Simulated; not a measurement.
TiPbO3: a vibration from a frozen displacement

Level of theory: DFT PBE, scalar-relativistic, plane waves, PAW. Settings: plane waves to 420 eV, k-mesh 8×8×6 (Γ-centred), Gaussian smearing 0.05 eV. Spin–orbit coupling is left out, which matters for the heavy elements here. No spin polarisation. Energies are free energies at this smearing, counted from the undisturbed cell; pressure is positive in compression.

The starting cell (relaxed at this level):

```
CELL_PARAMETERS angstrom
3.83936 0.00000 0.00000
0.00000 3.83936 0.00000
0.00000 0.00000 4.77895
ATOMIC_POSITIONS crystal
Ti 0.50000 0.50000 0.51640
Pb 0.00000 0.00000 0.95751
O 0.50000 0.50000 0.15229
O 0.50000 0.00000 0.62750
O 0.00000 0.50000 0.62750
```

Every Pb atom is moved by x along the Cartesian unit vector (-0.773, 0.000, -0.635); the cell and all other atoms stay fixed. The cell's volume is 70.45 Å³; the moved atoms weigh 207.200 u together and the others 95.864 u.

```
  x (Å)  ΔE (meV/cell) total force on the moved atoms along the move (eV/Å) pressure (GPa)
-0.5000         357.04                                                1.2442         -1.4266
-0.3750         217.12                                                0.9999         -1.8122
-0.2500         106.94                                                0.7582         -1.7265
-0.1250          30.24                                                0.4518         -1.1415
 0.0000           0.00                                               -0.0001         -0.0003
 0.1250          40.64                                               -0.7025          1.7932
 0.2500         192.28                                               -1.8077          4.3974
 0.3750         519.44                                               -3.5634          8.0753
 0.4375         779.45                                               -4.8062         10.4406
 0.5000        1127.24                                               -6.3870         13.2481
```

What frequency belongs to this motion?

The force constant is k = −dF/dx = 4.618 eV/Å², from the parabola through x = -0.1250, 0 and 0.1250. In every cell the moved atoms swing against the rest, so the mass is μ = m₁m₂/(m₁ + m₂) = 65.541 u, and ν̃ = 521.5 cm⁻¹ × √(|k|/μ) = 138 cm⁻¹. The pattern needn't be a normal mode: ν̃² is then a weighted mean of the squared nonzero frequencies at the zone centre of this cell, taken without macroscopic field, so it lies between the lowest and the highest of them.

How far does the harmonic law reach?

At x = -0.500 Å, kx²/2 = 577.20 meV against the computed 357.04 meV (-38.1 %): the well softens in this direction at large amplitude.

Cost: 10 runs of about 3.8 core-minutes in all, on AMD EPYC 7R43 (Zen 3) (shared hosts).